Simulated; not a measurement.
**SiO₂: random displacements**

Theory: DFT LDA, scalar-relativistic, plane waves, PAW. Cutoff 420 eV, Γ-centred 8×8×8 k-points, Gaussian smearing of 0.05 eV. No spin polarisation. Energies are free energies at this smearing, counted from the undisturbed cell; pressure is positive in compression.

Reference structure (as given, not relaxed at this level; this form isn't the usual structure):

```
Si O
1.0
    -2.37405    2.37405    3.74400
     2.37405   -2.37405    3.74400
     2.37405    2.37405   -3.74400
Si O
2 4
Direct
  0.00000 0.00000 0.00000
  0.75000 0.25000 0.50000
  0.99838 0.62500 0.87338
  0.37500 0.24838 0.37338
  0.75162 0.12500 0.12662
  0.87500 0.00162 0.62662
```

The atoms are displaced (Å, in the unstrained cell):

```tsv
atom	ux	uy	uz
Si1	-0.074	-0.012	-0.015
Si2	-0.076	0.036	-0.012
O3	0.110	0.134	0.007
O4	0.005	0.030	-0.068
O5	-0.005	-0.032	0.022
O6	0.041	-0.156	0.065
```

Strain (Voigt, engineering shear): (-0.0123, -0.0484, -0.0209, 0.1438, 0.1207, -0.0139).

What are the energy change, the stress and the forces?

ΔE = 877.3 meV/atom; stress (xx, yy, zz, yz, xz, xy; compression positive) (23.78, 40.24, 36.44, -58.31, -5.97, -17.90) GPa; gap on the mesh 5.18 eV.
```csv
atom,Fx (eV/Å),Fy,Fz
Si1,3.12,4.79,0.95
Si2,18.00,-15.44,10.04
O3,-4.69,-0.54,-3.61
O4,-0.98,-1.05,-0.01
O5,-4.98,-3.68,5.58
O6,-10.46,15.92,-12.95
```

Cost: 1 run of about 0.31 core-minutes, on Intel Xeon 6975P-C (Granite Rapids) (shared hosts).